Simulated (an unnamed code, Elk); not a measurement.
**Do Elk and the unnamed code agree on Tl (P6_3/mmc)?**

```
CELL_PARAMETERS angstrom
3.45600 0.00000 0.00000
-1.72800 2.99298 0.00000
0.00000 0.00000 5.52500
ATOMIC_POSITIONS crystal
Tl 0.33333 0.66667 0.25000
Tl 0.66667 0.33333 0.75000
```

Cell and positions are as listed in the database, not relaxed. Both programs use LDA, scalar-relativistic bands, a 10×10×6 mesh for the density and a 16×16×8 mesh for the levels. Elk 11.2.3 with local patches: APW+lo, RKmax 7.5, extra and conduction local orbitals on the fine mesh. The unnamed code: LAPW with a basis error target of 1 meV/atom.

Question: How do the interband spectra along x compare, as means of ε₂ over windows of 3 eV (independent particles; Gaussian lines of σ = 0.15 eV in the unnamed code, Lorentzian lines of half width 0.19 eV in Elk)?

Answer: 

```csv
window (eV),Elk,unnamed code,unnamed code/Elk
3 to 6,3.63,3.32,0.91
6 to 9,1.32,1.22,0.92
9 to 12,0.64,0.58,0.91
12 to 15,0.86,0.87,1.01
15 to 18,0.80,0.80,1.00
18 to 21,0.59,0.58,0.98
21 to 24,0.54,0.54,1.00
```

Lorentzian tails move some weight between windows, most of all next to a gap or a strong peak.

Keep in mind: no spin-orbit coupling on heavy atoms; these sums move with the mesh, by several per cent and more for small sheets; Fermi surface not resolved by the mesh.

Wall-clock times with 2 atoms in the input: LDA band structure in the unnamed code, 4 min, on one thread of Arm Neoverse V2. The times give a sense of scale. The hosts were shared with other jobs. The unnamed code was a development build.
